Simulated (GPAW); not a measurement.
# V (Im-3m) in GPAW: relaxation of cell and atoms with RPBE

Aim: the relaxation of cell and atoms of V with RPBE.

All numbers are computed with GPAW 26.7.0; they aren't measurements. Logs are shortened: lines on timing, memory, paths and dates and some standing lists are left out, and cuts for length are marked. The log counts tension as positive stress, the text compression.

## Step 1: The crystal as given

Symmetry: Im-3m, No. 229, cubic system. Conventional cell: a = 3.029 Å, b = 3.029 Å, c = 3.029 Å, α = 90.00°, β = 90.00°, γ = 90.00°. V (site symmetry m-3m) has 8 V at 2.62 Å as nearest neighbours.

## Step 2: Relaxation of cell and atoms, RPBE, collinear spin, ferromagnetic start

Input file run.py:

```python
from ase.filters import FrechetCellFilter
from ase.io import read, write
from ase.optimize import FIRE
from gpaw import GPAW, PW

atoms = read('V.xyz')
atoms.set_initial_magnetic_moments([2.0])

calc = GPAW(mode=PW(600),
            xc='RPBE',
            kpts={'size': (12, 12, 12), 'gamma': True},
            occupations={'name': 'fermi-dirac', 'width': 0.05},
            nbands=15,
            convergence={'density': 1e-05, 'forces': 0.0001},
            maxiter=150,
            txt='gpaw.txt')
atoms.calc = calc
opt = FIRE(FrechetCellFilter(atoms), trajectory='relax.traj', logfile='-')
done = opt.run(fmax=0.01, steps=100)
calc.write('gs.gpw')
write('result.traj', atoms)
print('Converged:', done)
print('Cell:', atoms.cell.cellpar().round(4))
print('Volume:', round(atoms.get_volume(), 4))
print(atoms.get_scaled_positions().round(5))
```

Input file V.xyz:

```xyz
1
Lattice="-1.5143500000 1.5143500000 1.5143500000 1.5143500000 -1.5143500000 1.5143500000 1.5143500000 1.5143500000 -1.5143500000" Properties=species:S:1:pos:R:3 pbc="T T T"
V      0.0000000000      0.0000000000      0.0000000000
```

Potentials or basis: the program's PAW data sets (release 1.2.1) made for this functional, pw.

Run with:

```bash
$ OMP_NUM_THREADS=1 python run.py
```

gpaw.txt:

```text
__  _  _
 | _ |_)|_||  |
 |__||  | ||/\| - 26.7.0

Input parameters:
  mode=PW(ecut=600.0),
  convergence={'density': 1e-05, 'forces': 0.0001},
  kpts=MonkhorstPack(size=(12, 12, 12), gamma=True),
  maxiter=150,
  nbands=15,
  occupations=Occupations(name='fermi-dirac', width=0.05),
  xc=XC(name='RPBE')

Diagonalizing LCAO Hamiltonian
Converting LCAO to pw mode

       V

Atoms  # Å, Bohr magnetons
|   | symbol |        x |        y |        z |    initial magnetic moments |
|---|--------|----------|----------|----------|-----------------------------|
| 0 |      V | 0.000000 | 0.000000 | 0.000000 | ( 0.0000,  0.0000,  2.0000) |

Unit cell  # Å
| periodic |         x |         y |         z |  lengths |     angles |
|----------|-----------|-----------|-----------|----------|------------|
|      yes | -1.514350 |  1.514350 |  1.514350 | 2.622931 | 109.471221 |
|      yes |  1.514350 | -1.514350 |  1.514350 | 2.622931 | 109.471221 |
|      yes |  1.514350 |  1.514350 | -1.514350 | 2.622931 | 109.471221 |
[... 214 lines left out ...]
|          3 |       -27.978 |     1.000 |       -27.978 |     1.000 |
|          4 |         2.732 |     1.000 |         2.732 |     1.000 |
|          5 |         9.652 |     0.000 |         9.652 |     0.000 |
|          6 |         9.652 |     0.000 |         9.652 |     0.000 |
|          7 |         9.652 |     0.000 |         9.652 |     0.000 |
|          8 |        11.565 |     0.000 |        11.565 |     0.000 |
|          9 |        11.565 |     0.000 |        11.565 |     0.000 |
|         10 |        29.716 |     0.000 |        29.716 |     0.000 |
|         11 |        29.716 |     0.000 |        29.716 |     0.000 |
|         12 |        29.716 |     0.000 |        29.716 |     0.000 |
|        ... |               |           |               |           |
|         14 |        35.999 |     0.000 |        35.999 |     0.000 |

No gap
No difference between direct/indirect transitions

Stress tensor  # eV/Ang^3
|         x |         y |         z |
|-----------|-----------|-----------|
| -0.002007 |  0.000000 |  0.000000 |
|  0.000000 | -0.002007 |  0.000000 |
|  0.000000 |  0.000000 | -0.002007 |

Forces  # eV/Ang
|       x |       y |       z |
|---------|---------|---------|
| 0.00000 | 0.00000 | 0.00000 |  # V    0

Interpolating wave functions to new cell

       V

Atoms  # Å, Bohr magnetons
|   | symbol |        x |        y |        z |    initial magnetic moments |
|---|--------|----------|----------|----------|-----------------------------|
| 0 |      V | 0.000000 | 0.000000 | 0.000000 | ( 0.0000,  0.0000,  0.0000) |

Unit cell  # Å
| periodic |         x |         y |         z |  lengths |     angles |
|----------|-----------|-----------|-----------|----------|------------|
|      yes | -1.514772 |  1.514772 |  1.514772 | 2.623662 | 109.471221 |
|      yes |  1.514772 | -1.514772 |  1.514772 | 2.623662 | 109.471221 |
|      yes |  1.514772 |  1.514772 | -1.514772 | 2.623662 | 109.471221 |
[... 205 lines left out ...]
|          3 |       -27.990 |     1.000 |       -27.990 |     1.000 |
|          4 |         2.724 |     1.000 |         2.724 |     1.000 |
|          5 |         9.642 |     0.000 |         9.642 |     0.000 |
|          6 |         9.642 |     0.000 |         9.642 |     0.000 |
|          7 |         9.642 |     0.000 |         9.642 |     0.000 |
|          8 |        11.553 |     0.000 |        11.553 |     0.000 |
|          9 |        11.553 |     0.000 |        11.553 |     0.000 |
|         10 |        29.699 |     0.000 |        29.699 |     0.000 |
|         11 |        29.699 |     0.000 |        29.699 |     0.000 |
|         12 |        29.699 |     0.000 |        29.699 |     0.000 |
|        ... |               |           |               |           |
|         14 |        35.976 |     0.000 |        35.976 |     0.000 |

No gap
No difference between direct/indirect transitions

Stress tensor  # eV/Ang^3
|         x |         y |         z |
|-----------|-----------|-----------|
| -0.001111 |  0.000000 | -0.000000 |
|  0.000000 | -0.001111 |  0.000000 |
| -0.000000 |  0.000000 | -0.001111 |

Forces  # eV/Ang
|        x |        y |       z |
|----------|----------|---------|
| -0.00000 | -0.00000 | 0.00000 |  # V    0

Interpolating wave functions to new cell

       V

Atoms  # Å, Bohr magnetons
|   | symbol |        x |        y |        z |    initial magnetic moments |
|---|--------|----------|----------|----------|-----------------------------|
| 0 |      V | 0.000000 | 0.000000 | 0.000000 | ( 0.0000,  0.0000,  0.0000) |

Unit cell  # Å
| periodic |         x |         y |         z |  lengths |     angles |
|----------|-----------|-----------|-----------|----------|------------|
|      yes | -1.515429 |  1.515429 |  1.515429 | 2.624799 | 109.471221 |
|      yes |  1.515429 | -1.515429 |  1.515429 | 2.624799 | 109.471221 |
|      yes |  1.515429 |  1.515429 | -1.515429 | 2.624799 | 109.471221 |
[... 221 lines left out ...]
Stress tensor  # eV/Ang^3
|        x |        y |        z |
|----------|----------|----------|
| 0.000276 | 0.000000 | 0.000000 |
| 0.000000 | 0.000276 | 0.000000 |
| 0.000000 | 0.000000 | 0.000276 |

Forces  # eV/Ang
|       x |       y |        z |
|---------|---------|----------|
| 0.00000 | 0.00000 | -0.00000 |  # V    0

# Writing to gs.gpw (mode='')
```

It took 40 s on 1 thread of Intel Xeon Platinum 8488C (Sapphire Rapids), shared host; peak memory 0.19 GiB.

Results:

```
Free energy                            : -8.0332 eV
Relaxed volume                         : 13.92 Å³/atom
Relaxed cell                           : a = 2.625 Å, b = 2.625 Å, c = 2.625 Å, α = 109.47°, β = 109.47°, γ = 109.47°
Space group after relaxing (to 0.05 Å) : Im-3m (No. 229)
Energy gained by relaxing              : 0.0 meV/atom
Ionic steps                            : 3
Pressure after relaxing                : 0.0 GPa
Band gap on the k mesh                 : none (metal or under the smearing width)
Net moment                             : 0.00 μB per cell
```

Final structure:
```cif
data_structure
_symmetry_space_group_name_H-M 'P 1'
_symmetry_Int_Tables_number 1
_cell_length_a 2.6248
_cell_length_b 2.6248
_cell_length_c 2.6248
_cell_angle_alpha 109.471
_cell_angle_beta 109.471
_cell_angle_gamma 109.471
_cell_volume 13.92
loop_
_atom_site_label
_atom_site_type_symbol
_atom_site_fract_x
_atom_site_fract_y
_atom_site_fract_z
_atom_site_occupancy
V1 V 0.00000 0.00000 0.00000 1
```

Caveat: each step starts from the last one's moments, so a moment once lost doesn't come back; the real-space grid changes only in steps as the cell moves.
